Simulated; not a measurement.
Crystal: VO2.

```
CELL_PARAMETERS angstrom
2.51207 -1.53360 0.00000
2.51207 1.53360 0.00000
-1.55291 0.00000 4.80323
ATOMIC_POSITIONS crystal
V 0.00000 0.00000 0.00000
O 0.26167 0.26167 0.79892
O 0.73833 0.73833 0.20108
```

The cell comes from a database or a generator and needn't be the stable form of this composition.

- Program: an electronic-structure code
- Task: relaxation of cell and atoms
- Functional: BLYP
- Dispersion: D3(BJ)
- Potentials or basis: built-in PAW
- Cutoff: 420 eV (not typed: the program's choice for these potentials)
- k mesh: 10 × 10 × 6
- Occupations: fermi-dirac, width 0.05 eV
- Spin: collinear spin, ferromagnetic start
- Starting moments: [2.0, 0.0, 0.0] μB

At the start: volume 12.34 Å³/atom.

How do energy, volume and symmetry change on relaxing?

It ends after 14 steps and the volume is 10.42 Å³/atom (-15.5 %); space group R-3m (No. 166, to 0.05 Å); moment 1.00 μB per cell.

The path:
| step | energy change (eV) | largest force (eV/Å) | volume (Å³) |
| --- | --- | --- | --- |
| 1 | 0.0000 | 0.3235 | 37.01 |
| 2 | -0.0956 | 0.2592 | 34.27 |
| 3 | -0.1537 | 0.2577 | 31.99 |
| 4 | -0.1695 | 0.0833 | 30.91 |
| 5 | -0.1709 | 0.0276 | 31.61 |
| 6 | -0.1718 | 0.0113 | 31.63 |
| 7 | -0.1718 | 0.0087 | 31.65 |
| 8 | -0.1718 | 0.0000 | 31.65 |
| 9 | -0.1593 | 0.0041 | 31.65 |
| 10 | -0.1627 | 0.0019 | 31.28 |
| 11 | -0.1625 | 0.0014 | 31.31 |
| 12 | -0.1606 | 0.0009 | 31.31 |
| 13 | -0.1609 | 0.0009 | 31.26 |
| 14 | -0.1606 | 0.0009 | 31.26 |

Final structure:
```
V O
1.0
     2.51146   -1.45029   -0.03311
     2.51146    1.45029   -0.03311
    -1.61584    0.00000    4.31276
V O
1 2
Direct
  0.00000 0.00000 0.00000
  0.25712 0.25712 0.77118
  0.74288 0.74288 0.22882
```

Caveat: the volume moved by over 15 %; the plane-wave basis is chosen anew once the cell has moved, so the energies of steps on either side of that aren't comparable; the pressure holds a Pulay correction of +1.0 GPa for the finite cutoff; the PAW data sets come from PBE, with cores solved anew for the run's functional, which leaves a small shift of forces and pressure.

The BLYP+D3(BJ) cell relaxation behind this (3 atoms in its input) needed 3 min on 2 threads of Intel Xeon at 2.5 GHz (Skylake/Cascade Lake), with a peak memory of 0.51 GiB. Launch command: `dft run input.yaml --threads 2 --pin off --max-ram 5632MiB --backend cpu --events-out ev --progress --plain --runs-dir out`. The host was shared, so the time is rough. The program was a development build.
